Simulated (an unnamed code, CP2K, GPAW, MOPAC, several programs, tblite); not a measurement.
What each method gives for TlSbTe2 (R-3m)

TlSbTe2 (started from an entry of an open crystallographic database), relaxed with r2SCAN in the unnamed code, was computed with several methods. The symmetry is R-3m (No. 166, trigonal); conventional cell a = 4.469 Å, c = 23.711 Å, 34.18 Å³ an atom. Tl is surrounded by 6 Te at 3.41 Å; Sb is surrounded by 6 Te at 3.10 Å; Te is surrounded by 3 Sb at 3.10 Å and 3 Tl at 3.41 Å. The values are computed, spin-unpolarised, and not measurements.

```
Tl Sb Te
1.0
     2.23452    1.29010    7.90355
    -2.23452    1.29010    7.90355
     0.00000   -2.58020    7.90355
Tl Sb Te
1 1 2
Direct
  0.00000 0.00000 0.00000
  0.50000 0.50000 0.50000
  0.23920 0.23920 0.23920
  0.76080 0.76080 0.76080
```

Gaps and times are for a single point on this cell; volume and bulk modulus come from each method's own relaxation or energy curve at fixed shape, which is too stiff where a cell has free coordinates or axes. Times are rough, from shared hosts (Arm Neoverse V1), and each method has its own mesh and cell size. A double dagger marks a value from a curve with shape and coordinates held. PM7 (MOPAC): levels, charges or heat of formation failed a check of plausibility, so no values are given. A star marks a curve whose lowest point is an end point. PM7 (MOPAC), GFN1-xTB (tblite) treat a cluster of cells at its zone centre, which samples few k points: where these miss a band edge, the gap comes out too large for that reason alone. Gaps from k meshes are read at a limited set of points (mesh, symmetry points, PBE's band edges), so each method's own least gap may be somewhat smaller. xTB and the PM methods were fitted mostly to molecules, and can miss a solid's gap by electronvolts. Minimal bases can be far off for gaps. Curves at held shape can't give the bulk modulus of a layered or molecular crystal, so none is listed. GLLB-SC's gap includes the derivative discontinuity. d marks a direct gap, i an indirect one (no mark: not told apart), a dash a value that wasn't computed or didn't pass its checks.

| method | kind | gap (eV) | own volume (Å³/atom) | bulk modulus (GPa) | atoms computed | processor time |
| --- | --- | --- | --- | --- | --- | --- |
| light PBE (260 eV and a coarse mesh) | light plane-wave | 0.17 d | – | – | 4 | 3.1 s |
| PBE/single zeta (GPAW) | small basis | 0.03 d | – | – | 4 | – |
| GFN1-xTB (tblite) | tight binding | 1.14 | 30.19*‡ | – | 108 | – |
| PBE | semilocal | 0.15 d | 34.76 | – | 4 | 11 s |
| PM7 (MOPAC) | semi-empirical | – | – | – | 108 | – |
| r2SCAN | semilocal | 0.31 d | 34.18 | – | 4 | 25 s |
| PBE/SZV (CP2K) | small basis | 0.01 | 37.81*‡ | – | 4 | – |
| PBE/DZVP (CP2K) | small basis | 0.10 d | 35.29‡ | – | 4 | – |
| GLLB-SC (GPAW) | model potential | 0.48 | – | – | 4 | – |

Against r2SCAN (0.31 eV) and with closed or daggered gaps left aside, the nearest gap at the points sampled is that of light PBE (260 eV and a coarse mesh) (-0.14 eV) and the farthest that of GFN1-xTB (tblite) (+0.83 eV). r2SCAN is only a yardstick of convenience: semilocal gaps usually lie below measured ones, which GLLB-SC and hybrids aim to mend.

Volumes against r2SCAN's: PBE +1.7 %.

Runs without a result: GFN2-xTB (tblite) (single point), PM6 (MOPAC) (single point, out of time).

Spin-orbit coupling is left out; in compounds of Pb, Bi, Tl or Hg it can lower a gap by up to about 1 eV, split its edges or invert the bands.
